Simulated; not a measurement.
# Band structure of AlN

```
CELL_PARAMETERS angstrom
3.11100 0.00000 0.00000
-1.55550 2.69421 0.00000
0.00000 0.00000 4.97800
ATOMIC_POSITIONS crystal
Al 0.33333 0.66667 0.00000
Al 0.66667 0.33333 0.50000
N 0.33333 0.66667 0.38500
N 0.66667 0.33333 0.88500
```

Atom numbers follow the list: Al1, Al2, N3, N4.

The conventional cell has a = 3.111 Å, b = 3.111 Å, c = 4.978 Å, α = 90.00°, β = 90.00°, γ = 120.00°. Al (atom 1) has 4 N at 1.89 to 1.92 Å as nearest neighbours. N (atom 3) is surrounded by 4 Al at 1.89 to 1.92 Å.

The cell is COD entry 9008860, as deposited and not checked against the literature; nothing was relaxed.

These are results of DFT, PBE, all-electron LAPW, scalar-relativistic, not measurements.

Numerical set-up: a Γ-centred 11×11×6 k mesh, Fermi–Dirac smearing of 0.02 eV, basis error target 1 meV/atom, no spin polarisation.

Points in fractions of the reciprocal vectors of this cell: Γ (0, 0, 0), M (0.5, 0, 0), K (0.333, 0.333, 0), A (0, 0, 0.5), L (0.5, 0, 0.5), H (0.333, 0.333, 0.5). The path joins them by straight lines in the order Γ–M–K–Γ–A–L–H–A–L; legs that retrace an earlier one aren't tabulated. Energies are in eV from the top of the valence band.

Q: Metal or insulator at this level of theory?

A: An insulator or semiconductor: gap 4.16 eV, direct at Γ.

Q: Tabulate bands 15 to 20, counted from the lowest band of the run, along the path.

A: 
```
k (1/Å)  point  band 15  band 16  band 17  band 18  band 19  band 20
   0.00      Γ    -0.95    -0.29    -0.29     0.00     4.16     6.62
   0.29           -1.19    -1.11    -0.33    -0.09     4.99     7.35
   0.58           -2.53    -1.65    -0.49    -0.45     6.14     7.55
   0.87           -3.73    -2.03    -1.16    -0.69     6.04     6.29
   1.17      M    -3.38    -2.17    -1.80    -0.77     5.77     5.79
   1.33           -3.31    -2.44    -1.82    -1.02     5.74     6.16
   1.50           -3.12    -3.08    -1.89    -1.60     5.51     7.09
   1.67           -3.68    -2.82    -2.26    -2.06     5.19     7.98
   1.84      K    -3.85    -2.53    -2.41    -2.41     5.04     8.30
   2.18           -3.57    -2.92    -1.88    -1.46     5.72     7.79
   2.51           -3.45    -1.77    -0.98    -0.60     6.78     7.46
   2.85           -1.65    -0.99    -0.42    -0.13     5.20     7.57
   3.19      Γ    -0.95    -0.29    -0.29     0.00     4.16     6.62
   3.34           -0.92    -0.36    -0.32    -0.32     4.46     6.66
   3.50           -0.86    -0.86    -0.39    -0.39     5.13     6.74
   3.66           -0.75    -0.75    -0.50    -0.50     5.86     6.72
   3.82      A    -0.63    -0.63    -0.63    -0.63     6.44     6.44
   4.11           -1.14    -1.14    -0.78    -0.78     6.83     6.83
   4.40           -1.65    -1.65    -1.12    -1.12     6.50     6.50
   4.69           -1.53    -1.53    -1.43    -1.43     5.63     5.63
   4.98      L    -1.54    -1.54    -1.39    -1.39     5.27     5.27
   5.15           -2.05    -2.05    -1.14    -1.14     5.52     5.52
   5.32           -2.82    -2.82    -0.96    -0.96     6.12     6.12
   5.49           -3.57    -3.57    -0.86    -0.86     6.82     6.82
   5.66      H    -3.93    -3.93    -0.82    -0.82     7.39     7.39
   5.99           -3.04    -3.04    -1.00    -1.00     6.60     6.60
   6.33           -1.90    -1.90    -1.28    -1.28     6.68     6.68
   6.67           -1.24    -1.24    -0.85    -0.85     6.91     6.91
   7.00      A    -0.63    -0.63    -0.63    -0.63     6.44     6.44
```

Cost: the run behind this (4 atoms in its input) took 31 s (wall time) on one thread (processor not recorded). Launch command: `dft run input.yaml --threads 1 --pin off --max-ram 3072MiB --backend cpu --events-out ev --progress --plain --runs-dir out`. The program was a development build.
